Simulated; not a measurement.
**ZnCdS₂: consecutive steps of a trajectory**

Level of theory: DFT PBEsol, scalar-relativistic, plane waves, PAW. Cutoff 420 eV, shifted (0.5, 0.5, 0.5 steps) 2×2×2 k-points, Fermi–Dirac smearing of 0.069 eV. The mesh is coarse. No spin polarisation.

16 atoms, starting at 1.02 times the perfect crystal's volume (space group P3m1, the cell as given, not relaxed at this level); Nosé–Hoover thermostat at 800 K, fixed cell; 23 steps of 12 fs. The run is short and not equilibrated. The time step is too long for these atoms, so the motion is inaccurate.

Positions in Å, velocities in 0.01 Å/fs, forces in eV/Å; dE is the potential energy from the first frame shown.

```xyz
16
Lattice="2.0187 3.4965 -6.6745 2.0187 3.4965 6.6745 4.0374 -6.9929 0.0000" Properties=species:S:1:pos:R:3:v100:R:3:forces:R:3 pbc="T T T" time_fs=96.00 dE_eV=0.0000 T_K=331
Zn    3.9450    0.1277    6.8937    0.0107   -0.0507   -0.3292    0.2475   -0.1746   -0.3183
Zn    1.9487    3.7003    6.6374   -0.2127    0.2007    0.0463    0.2036   -0.2441    0.4118
Zn    3.7844    0.0172   -0.0295   -0.3506    0.1718   -0.3717    0.7518    0.1587    0.3021
Zn    2.1819    3.6507   -0.0744   -0.0852    0.0232   -0.2636   -0.6437   -0.5777    0.3058
Cd    4.0694    2.2546   -3.3495   -0.1437    0.0321    0.1176   -0.5436   -0.4245    0.6953
Cd    6.2538   -1.2974   -3.3160    0.2430   -0.2874   -0.0075    0.5341    0.5641    0.7326
Cd    4.0147    2.2512    3.2336   -0.0861   -0.0770   -0.0422    0.0003    0.6427    0.1983
Cd    5.9595   -1.2278    3.4655   -0.0092    0.0137    0.1410    0.2769    0.5223   -0.1665
S     3.8590    2.2731   -0.6185   -0.1573   -0.3099    0.2254    1.5169    0.2220   -0.7079
S     6.2034   -1.2264   -0.6850    0.5527    0.0784    0.4025   -0.4459    1.4488   -0.6383
S     1.9301   -0.9612   -0.7561    0.7285    0.3093    0.2463   -0.5438   -1.3270   -0.3979
S     4.1006   -4.5239   -0.6284   -0.0300    0.1756   -0.0956   -0.6898    0.1104   -0.4837
S     3.8635   -0.0250    2.3157    0.3680    0.0247    0.2299    1.2760   -0.0177    0.1124
S     2.0121    3.6013    2.2337    0.2798    0.3577    0.1483    0.3753   -0.2347    0.9316
S     4.2676   -0.1425   -4.1192   -0.3383   -0.1229   -0.1110   -1.3612    0.5094   -0.5358
S     2.1517    3.5378   -4.2704   -0.1170   -0.0986    0.0941   -0.9543   -1.1781   -0.4414
16
Lattice="2.0187 3.4965 -6.6745 2.0187 3.4965 6.6745 4.0374 -6.9929 0.0000" Properties=species:S:1:pos:R:3:v100:R:3:forces:R:3 pbc="T T T" time_fs=108.00 dE_eV=-0.0689 T_K=397
Zn    3.9489    0.1197    6.8499    0.0573   -0.0785   -0.3809    0.2628   -0.1086   -0.0994
Zn    1.9248    3.7223    6.6475   -0.1547    0.1715    0.1233    0.5377   -0.1729    0.4187
Zn    3.7495    0.0399   -0.0718   -0.1536    0.2257   -0.2706    1.5928    0.3575    0.9911
Zn    2.1647    3.6474   -0.1034   -0.1913   -0.0706   -0.2008   -0.4903   -0.4709    0.5136
Cd    4.0484    2.2559   -3.3308   -0.1859   -0.0058    0.1801   -0.1446   -0.3215    0.3992
Cd    6.2869   -1.3291   -3.3124    0.2914   -0.2225    0.0579    0.1906    0.9037    0.5184
Cd    4.0042    2.2458    3.2297   -0.0888   -0.0108   -0.0184    0.0165    0.6791    0.2868
Cd    5.9601   -1.2229    3.4817    0.0179    0.0738    0.1296    0.2465    0.6116   -0.1648
S     3.8726    2.2399   -0.6063    0.3564   -0.1362   -0.0387    1.3066    0.7919   -0.7772
S     6.2614   -1.1854   -0.6495    0.3696    0.5151    0.1419   -0.6744    0.9023   -0.8677
S     2.0076   -0.9521   -0.7345    0.3430   -0.2512    0.0479   -1.7156   -1.7853   -0.7350
S     4.0819   -4.5000   -0.6506   -0.2540    0.2119   -0.2313   -0.5185    0.0462   -0.2303
S     3.9362   -0.0224    2.3463    0.7321   -0.0392    0.2568    0.6148   -0.3348   -0.0193
S     2.0545    3.6400    2.2720    0.3771    0.2151    0.4183    0.0883   -0.6211    0.4995
S     4.1966   -0.1466   -4.1445   -0.7043    0.0346   -0.2823   -0.5470    0.3737   -0.3680
S     2.1167    3.5002   -4.2685   -0.4391   -0.4768   -0.0506   -0.7663   -0.8508   -0.3655
16
Lattice="2.0187 3.4965 -6.6745 2.0187 3.4965 6.6745 4.0374 -6.9929 0.0000" Properties=species:S:1:pos:R:3:v100:R:3:forces:R:3 pbc="T T T" time_fs=120.00 dE_eV=-0.3756 T_K=573
Zn    3.9587    0.1089    6.8023    0.1003   -0.0914   -0.3976    0.1903   -0.0009    0.0768
Zn    1.9116    3.7415    6.6670   -0.0398    0.1604    0.1999    0.8034   -0.0236    0.3776
Zn    3.7476    0.0714   -0.0944    0.0956    0.2604   -0.1034    1.2367   -0.0694    0.9783
Zn    2.1360    3.6338   -0.1225   -0.2632   -0.1252   -0.1097   -0.2253   -0.1051    0.5824
Cd    4.0248    2.2532   -3.3063   -0.1905   -0.0315    0.2106    0.1948   -0.1632    0.0502
Cd    6.3237   -1.3507   -3.3021    0.3045   -0.1448    0.0964   -0.1549    0.7397    0.1724
Cd    3.9934    2.2486    3.2292   -0.0898    0.0472    0.0159    0.0291    0.4354    0.3819
Cd    5.9638   -1.2101    3.4965    0.0454    0.1361    0.1180    0.2638    0.5216   -0.1505
S     3.9445    2.2404   -0.6278    0.7370    0.2015   -0.3043    0.6885    1.0727   -0.6588
S     6.2921   -1.1028   -0.6509    0.0641    0.6743   -0.1759   -1.0646   -0.1442   -0.8904
S     2.0124   -1.0215   -0.7446   -0.1934   -0.8080   -0.1670   -1.2735   -1.1901   -0.4441
S     4.0396   -4.4731   -0.6839   -0.3825    0.2172   -0.2524   -0.1274   -0.0614    0.1637
S     4.0391   -0.0344    2.3773    0.8189   -0.1718    0.2203   -0.2962   -0.3781   -0.2331
S     2.1025    3.6529    2.3340    0.3563   -0.0468    0.5067   -0.2805   -0.8487   -0.1063
S     4.0986   -0.1342   -4.1870   -0.7753    0.1526   -0.4026    0.3086    0.2606   -0.2271
S     2.0463    3.4234   -4.2826   -0.6508   -0.6599   -0.1332   -0.2927   -0.0453   -0.0731
16
Lattice="2.0187 3.4965 -6.6745 2.0187 3.4965 6.6745 4.0374 -6.9929 0.0000" Properties=species:S:1:pos:R:3:v100:R:3:forces:R:3 pbc="T T T" time_fs=132.00 dE_eV=-0.3969 T_K=622
Zn    3.9730    0.0977    6.7546    0.1266   -0.0869   -0.3781    0.0664    0.0827    0.2808
Zn    1.9153    3.7608    6.6954    0.0953    0.1533    0.2603    0.7132   -0.1120    0.2248
Zn    3.7724    0.1024   -0.0966    0.2568    0.2091    0.0365    0.5232   -0.5925    0.6158
Zn    2.1015    3.6174   -0.1297   -0.2903   -0.1227   -0.0092    0.0161    0.1770    0.5743
Cd    4.0027    2.2484   -3.2803   -0.1683   -0.0446    0.2036    0.3454   -0.0686   -0.3129
Cd    6.3599   -1.3638   -3.2893    0.2830   -0.0878    0.1034   -0.4419    0.4397   -0.0970
Cd    3.9826    2.2571    3.2335   -0.0806    0.0679    0.0604    0.2014   -0.0679    0.4603
Cd    5.9710   -1.1902    3.5100    0.0779    0.1731    0.1087    0.3304    0.1035   -0.0996
S     4.0493    2.2882   -0.6792    0.8596    0.5264   -0.4986   -0.1468    0.6657   -0.3491
S     6.2768   -1.0236   -0.6917   -0.3455    0.5373   -0.4686   -1.1817   -0.7199   -0.6765
S     1.9612   -1.1458   -0.7746   -0.4648   -1.0261   -0.2506   -0.1738    0.1395    0.0168
S     3.9902   -4.4479   -0.7111   -0.3498    0.1680   -0.1364    0.3718   -0.2450    0.5131
S     4.1326   -0.0636    2.3991    0.5708   -0.2514    0.0786   -1.1993   -0.0267   -0.5779
S     2.1399    3.6288    2.3935    0.1873   -0.3233    0.3926   -0.7031   -0.6516   -0.6039
S     4.0107   -0.1100   -4.2410   -0.5828    0.2424   -0.4735    0.8754    0.2030   -0.0901
S     1.9606    3.3419   -4.3004   -0.6511   -0.5658   -0.1286    0.4031    0.6730    0.1210
16
Lattice="2.0187 3.4965 -6.6745 2.0187 3.4965 6.6745 4.0374 -6.9929 0.0000" Properties=species:S:1:pos:R:3:v100:R:3:forces:R:3 pbc="T T T" time_fs=144.00 dE_eV=-0.0323 T_K=482
Zn    3.9891    0.0881    6.7116    0.1363   -0.0756   -0.3125    0.0055    0.0691    0.5608
Zn    1.9345    3.7783    6.7294    0.1839    0.1071    0.2817    0.2475   -0.4480   -0.0616
Zn    3.8092    0.1215   -0.0856    0.3433    0.1027    0.1229    0.3664   -0.6555    0.3370
Zn    2.0664    3.6043   -0.1247   -0.2802   -0.0784    0.0878    0.1812    0.3534    0.5105
Cd    3.9844    2.2426   -3.2575   -0.1355   -0.0518    0.1568    0.3673   -0.0476   -0.6871
Cd    6.3916   -1.3718   -3.2773    0.2304   -0.0578    0.0857   -0.7073    0.1794   -0.2931
Cd    3.9740    2.2649    3.2437   -0.0426    0.0406    0.1102    0.5681   -0.4902    0.4644
Cd    5.9825   -1.1685    3.5226    0.1100    0.1636    0.1039    0.2480   -0.3711   -0.0469
S     4.1507    2.3666   -0.7474    0.6742    0.6447   -0.5624   -0.9899   -0.0936    0.0713
S     6.2092   -0.9739   -0.7633   -0.7180    0.2917   -0.6245   -0.8060   -0.7002   -0.1096
S     1.9009   -1.2676   -0.8047   -0.4451   -0.7880   -0.2303    0.3474    1.3096    0.1305
S     3.9557   -4.4328   -0.7166   -0.1443    0.0410    0.0642    0.8023   -0.4732    0.6031
S     4.1760   -0.0947    2.3961    0.0603   -0.2028   -0.1710   -1.6739    0.3282   -0.7988
S     2.1475    3.5754    2.4282   -0.1138   -0.4685    0.1246   -0.9705   -0.0965   -0.9177
S     3.9588   -0.0761   -4.3005   -0.2553    0.3002   -0.4792    0.9989    0.0789    0.1264
S     1.8901    3.2877   -4.3134   -0.4088   -0.2642   -0.0895    1.0150    1.0575    0.1109
16
Lattice="2.0187 3.4965 -6.6745 2.0187 3.4965 6.6745 4.0374 -6.9929 0.0000" Properties=species:S:1:pos:R:3:v100:R:3:forces:R:3 pbc="T T T" time_fs=156.00 dE_eV=0.2233 T_K=382
Zn    4.0057    0.0796    6.6796    0.1436   -0.0661   -0.2036    0.0379    0.0570    0.7401
Zn    1.9594    3.7865    6.7630    0.2000    0.0065    0.2510   -0.1186   -0.7041   -0.3586
Zn    3.8548    0.1270   -0.0671    0.4167   -0.0015    0.1654    0.3589   -0.5354    0.1032
Zn    2.0343    3.5986   -0.1087   -0.2456   -0.0084    0.1738    0.2822    0.4490    0.4247
Cd    3.9702    2.2360   -3.2427   -0.1020   -0.0594    0.0717    0.3389   -0.0746   -1.0184
Cd    6.4152   -1.3777   -3.2687    0.1484   -0.0523    0.0499   -0.9754   -0.0475   -0.4354
Cd    3.9724    2.2668    3.2600    0.0271   -0.0105    0.1520    0.7888   -0.5085    0.2842
Cd    5.9974   -1.1510    3.5349    0.1199    0.1223    0.0934   -0.1112   -0.4986   -0.2039
S     4.2111    2.4429   -0.8142    0.2320    0.5246   -0.4744   -1.5202   -0.6504    0.4858
S     6.1045   -0.9537   -0.8415   -0.9399    0.0741   -0.5552   -0.3118   -0.5293    0.5730
S     1.8544   -1.3349   -0.8299   -0.3106   -0.2130   -0.1963    0.4485    1.9422    0.0862
S     3.9556   -4.4380   -0.6957    0.1666   -0.1556    0.2454    0.9176   -0.6080    0.3798
S     4.1471   -0.1123    2.3581   -0.4893   -0.0851   -0.4248   -1.3411    0.3433   -0.5667
S     2.1126    3.5164    2.4235   -0.4227   -0.4162   -0.2233   -0.7037    0.4458   -1.0024
S     3.9494   -0.0379   -4.3560    0.0585    0.2949   -0.3942    0.7526   -0.1485    0.4029
S     1.8625    3.2785   -4.3219   -0.0220    0.1178   -0.0522    1.1562    1.0676    0.1055
16
Lattice="2.0187 3.4965 -6.6745 2.0187 3.4965 6.6745 4.0374 -6.9929 0.0000" Properties=species:S:1:pos:R:3:v100:R:3:forces:R:3 pbc="T T T" time_fs=168.00 dE_eV=0.0984 T_K=457
Zn    4.0235    0.0722    6.6627    0.1497   -0.0448   -0.0935   -0.0106    0.1994    0.5457
Zn    1.9825    3.7798    6.7897    0.1784   -0.1282    0.1713   -0.1797   -0.7991   -0.6030
Zn    3.9092    0.1211   -0.0459    0.4757   -0.0806    0.1603    0.1778   -0.3453   -0.2078
Zn    2.0074    3.6023   -0.0830   -0.1936    0.0738    0.2430    0.3685    0.4697    0.2961
Cd    3.9599    2.2283   -3.2403   -0.0714   -0.0710   -0.0410    0.2980   -0.1176   -1.1770
Cd    6.4272   -1.3844   -3.2653    0.0398   -0.0633    0.0067   -1.1790   -0.1368   -0.4173
Cd    3.9805    2.2624    3.2802    0.1025   -0.0485    0.1662    0.6429   -0.2159   -0.0859
Cd    6.0113   -1.1392    3.5450    0.0964    0.0797    0.0575   -0.3991   -0.3794   -0.5296
S     4.2063    2.4926   -0.8613   -0.3057    0.2839   -0.2416   -1.4519   -0.7395    0.8540
S     5.9835   -0.9561   -0.8966   -0.9946   -0.1021   -0.2879    0.1464   -0.4446    0.9669
S     1.8264   -1.3187   -0.8519   -0.1606    0.4501   -0.1481    0.4154    1.7127    0.2054
S     3.9957   -4.4701   -0.6577    0.4405   -0.3658    0.3148    0.5563   -0.5188   -0.0352
S     4.0586   -0.1152    2.2942   -0.8452    0.0158   -0.5280   -0.5356    0.2200    0.0629
S     2.0460    3.4755    2.3746   -0.5547   -0.2031   -0.5489    0.0418    0.7777   -0.7460
S     3.9728   -0.0053   -4.3952    0.2679    0.2018   -0.2196    0.3835   -0.4019    0.6075
S     1.8848    3.3160   -4.3259    0.3216    0.4477    0.0139    0.7254    0.7194    0.2632
```

Task: What is the next frame?

Result:
```xyz
16
Lattice="2.0187 3.4965 -6.6745 2.0187 3.4965 6.6745 4.0374 -6.9929 0.0000" Properties=species:S:1:pos:R:3:v100:R:3:forces:R:3 pbc="T T T" time_fs=180.00 dE_eV=-0.0949 T_K=574
Zn    4.0416    0.0688    6.6571    0.1366    0.0024   -0.0310   -0.1804    0.3402    0.1792
Zn    2.0022    3.7557    6.8041    0.1611   -0.2759    0.0566   -0.0669   -0.8077   -0.7267
Zn    3.9690    0.1077   -0.0286    0.4847   -0.1174    0.0976   -0.2199   -0.0405   -0.5394
Zn    1.9878    3.6163   -0.0503   -0.1264    0.1573    0.2757    0.4385    0.4382   -0.0043
Cd    3.9531    2.2189   -3.2525   -0.0445   -0.0865   -0.1544    0.2546   -0.1426   -0.9746
Cd    6.4248   -1.3929   -3.2671   -0.0807   -0.0632   -0.0264   -1.1514    0.1718   -0.2190
Cd    3.9970    2.2552    3.2999    0.1569   -0.0577    0.1419    0.3471    0.0652   -0.4667
Cd    6.0205   -1.1318    3.5488    0.0557    0.0478   -0.0082   -0.4306   -0.2740   -0.7603
S     4.1377    2.5111   -0.8722   -0.7417    0.0617    0.0844   -0.8856   -0.5169    0.9631
S     5.8658   -0.9782   -0.9106   -0.8672   -0.2760    0.0353    0.6964   -0.4901    0.8419
S     1.8159   -1.2269   -0.8654   -0.0244    0.9414   -0.0390    0.3525    0.9056    0.4127
S     4.0613   -4.5258   -0.6202    0.5324   -0.5113    0.2283   -0.1196   -0.2224   -0.4841
S     3.9442   -0.1085    2.2313   -0.9278    0.0948   -0.3873    0.2089    0.2093    0.7838
S     1.9794    3.4676    2.2917   -0.4472    0.0906   -0.6983    0.6276    0.8571    0.0103
S     4.0137    0.0105   -4.4087    0.3616    0.0242   -0.0005    0.0892   -0.5987    0.6221
S     1.9397    3.3860   -4.3186    0.4702    0.6108    0.1287    0.0393    0.1056    0.3620
```

Wall times with 16 atoms in the input: PBEsol single point, 6.2 s; PBEsol dynamics run, 2.6 min. They ran on 4 threads (processor not recorded). Launch command: `dft run input.yaml --threads 4 --pin off --max-ram 5120MiB --backend cpu --events-out ev --progress --plain --runs-dir out`. Each time covers all that its run computed. The program was a development build.
